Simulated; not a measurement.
A series in volume scale on InP

Free energy against uniform scaling of the volume at fixed shape and fractions; periodic cell, basis, potentials, k mesh and filling as listed. The results are calculated, by an electronic-structure code.

The cell before it is scaled or strained (space group P6_3mc, No. 186):
```
cell vectors (Å)
   4.1820     0.0000     0.0000
  -2.0910     3.6217     0.0000
   0.0000     0.0000     6.8627
atoms (fractions of the cell vectors)
In  0.66667  0.33333  0.50020
In  0.33333  0.66667  0.00020
P   0.66667  0.33333  0.87480
P   0.33333  0.66667  0.37480
```

Settings of every row: functional r2SCAN; dispersion none; potentials PAW; wave cutoff 530 eV; density cutoff 2120 eV; k mesh 6x6x4; k shift 0x0x0; occupations fixed; smearing width 0 eV; spin none.

Limits: the cell comes from a prototype or a list of computed structures and needn't be the stable phase.

| row | volume scale | V (Å³/atom) | energy above lowest point (meV/atom) | pressure (GPa) |
| --- | --- | --- | --- | --- |
| 1 | 0.9406 | 24.442 | 15.4 | 4.04 |
| 2 | 0.9703 | 25.214 | ? | ? |
| 3 | 1 | 25.986 | 0 | -0.58 |
| 4 | 1.0297 | 26.757 | 7.2 | -2.37 |
| 5 | 1.0594 | 27.529 | 22.4 | -3.89 |

Question: what energy above lowest point and pressure should row 2 give?

Worked fit of energy above lowest point. Take u = (V_r/V)^(2/3) − 1 with V_r = 26.372 Å³ an atom, which is twice the finite (Eulerian) strain; such expansions in the strain, on which the Birch-Murnaghan equation of state is built, carry the rest volume and the bulk modulus. The shown rows have u = 0.05197, 0.00988, -0.00962, -0.02822. Least squares give energy above lowest point = 2.51 − 369.7 × u + 11884 × u² meV/atom; a straight line predicts inner rows, each left out in turn, worse (root mean square 12 against 0.06 meV/atom). All shown rows lie on it to the printed digit. Its lowest point lies at u = 0.0156, or V = 25.77 Å³ an atom, and the curvature there gives the bulk modulus at fixed shape and fractions, B = (4/9)(1 + u)² E″(u)/V = 67.7 GPa. Letting shape and atoms relax would as a rule lower it, by much in layered, chain or molecular crystals. The withheld row has u = 0.03039, so the fit gives 2.51 − 369.7 × (0.03039) + 11884 × (0.03039)² = 2.3 meV/atom.

The calculation gave 2.2 meV/atom. The fit lies 0.1 meV/atom (4.5 % of the value, 0.45 % of the column's range) above it, one unit of the last digit.

Worked fit of pressure. Take u = (V_r/V)^(2/3) − 1 with V_r = 26.372 Å³ an atom, which is twice the finite (Eulerian) strain; such expansions in the strain, on which the Birch-Murnaghan equation of state is built, carry the rest volume and the bulk modulus. The shown rows have u = 0.05197, 0.00988, -0.00962, -0.02822. Least squares give pressure = −1.515 + 92.12 × u + 283.8 × u² GPa; a straight line predicts inner rows, each left out in turn, worse (root mean square 0.28 against 0.0093 GPa). All shown rows lie on it to the printed digit. The pressure vanishes at u = 0.0157, or V = 25.76 Å³ an atom, and there the bulk modulus at fixed shape and fractions is B = −V dP/dV = (2/3)(1 + u) dP/du = 68.4 GPa. Letting shape and atoms relax would as a rule lower it, by much in layered, chain or molecular crystals. The withheld row has u = 0.03039, so the fit gives −1.515 + 92.12 × (0.03039) + 283.8 × (0.03039)² = 1.55 GPa.

The calculation gave 1.54 GPa. The fit lies 0.01 GPa (0.13 % of the column's range) above it, one unit of the last digit.

Run times: 5 timed runs behind this (inputs of 4 atoms) took 17 to 20 s of wall time each (median 19 s), on one thread of Arm Neoverse N1. The hosts were shared, so the times are rough. The program was a development build.
